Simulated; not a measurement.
Starting structure of a cell relaxation (symmetry kept):

```
Sr I N
1.0
     2.00815    1.15941    7.73676
    -2.00815    1.15941    7.73676
     0.00000   -2.31881    7.73676
Sr I N
2 1 1
Direct
  0.22316 0.22316 0.22316
  0.77684 0.77684 0.77684
  0.00000 0.00000 0.00000
  0.50000 0.50000 0.50000
```

Computed with an electronic-structure code, DFT r2SCAN, scalar-relativistic, plane waves, PAW.

Cutoff 500 eV; k points 9×9×9 on the computed 4-atom cell (Γ-centred); Gaussian smearing, width 0.02 eV; no spin polarisation.

What does it relax to?

The volume increases by 0.03 Å³/atom to 27.05 Å³/atom, and the energy changes by under 0.1 meV/atom. Final structure:
Space group R-3m:H (No. 166). a = 4.016 Å, b = 4.016 Å, c = 23.240 Å, α = 90.00°, β = 90.00°, γ = 120.00°
| atom | site | symmetry | x | y | z |
| --- | --- | --- | --- | --- | --- |
| Sr | 6c | 3m | 0.3333 | 0.6667 | 0.8899 |
| I | 3a | -3m | 0.0000 | 0.0000 | 0.0000 |
| N | 3b | -3m | 0.6667 | 0.3333 | 0.8333 |

Run time: a run of the r2SCAN cell relaxation behind this (4 atoms in its input) took 2.4 min of wall time on one thread of Intel Xeon Platinum 8259CL (Skylake/Cascade Lake). The host was shared with other jobs. The program was a development build.
